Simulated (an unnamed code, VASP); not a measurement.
Cd, level by level in two programs

```
CELL_PARAMETERS angstrom
2.93861 0.00000 0.00000
-1.46931 2.54491 0.00000
0.00000 0.00000 5.54173
ATOMIC_POSITIONS crystal
Cd 0.66667 0.33333 0.75000
Cd 0.33333 0.66667 0.25000
```

Change from the starting cell: volume scaled by 0.96.

Single points on this cell with VASP 6.6.1 and the unnamed code. Each row is one pair of runs. Alike in all rows: spin: off; k mesh: 10 × 10 × 5; smearing: fermi-dirac, width 0.05 eV; VASP's potentials, cutoff: VASP PAW PBE potentials, release 64 (Cd), 520 eV.

| level | unnamed code's potentials, cutoff | gap on the k mesh at the Fermi level (eV), VASP | gap on the k mesh at the Fermi level (eV), the unnamed code | pressure (GPa), VASP | pressure (GPa), the unnamed code | largest component of the traceless stress (GPa), VASP | largest component of the traceless stress (GPa), the unnamed code |
| --- | --- | --- | --- | --- | --- | --- | --- |
| PBE | unnamed-code PAW, 420 eV | none | none | 6.1 | 5.7 | 2.15 | 1.98 |
| PBE | unnamed-code PAW earlier set, 620 eV | none | none | 6.1 | 5.7 | 2.15 | 1.98 |
| PBE | SSSP efficiency PAW, 1361 eV | none | none | 6.1 | 5.7 | 2.15 | 1.97 |
| PBE | SPMS NC, 653 eV | none | none | 6.1 | 5.7 | 2.15 | 2.01 |
| PBE | PseudoDojo standard (PBE files), 1388 eV | none | none | 6.1 | 5.9 | 2.15 | 1.99 |
| PBE | PseudoDojo stringent (PBE files), 1633 eV | none | none | 6.1 | 5.7 | 2.15 | 1.98 |
| PBE | unnamed-code NC, 1071 eV | none | none | 6.1 | 5.7 | 2.15 | 1.99 |

Pressure (GPa): the two programs differ by at most 0.46; largest component of the traceless stress (GPa): the two programs differ by at most 0.178.

A gap of «none» marks a metal or a gap that the smearing closes.

Caveats: the pressure holds a Pulay correction of +0.5 GPa for the finite cutoff (unnamed code).

Wall times: PBE single point in the unnamed code (7 runs), 1.7 to 6.5 s each on 1 to 2 threads. They ran on various Arm Neoverse and Intel Xeon processors. Each time covers all that its run computed. The hosts were shared with other jobs. The unnamed code was a development build.
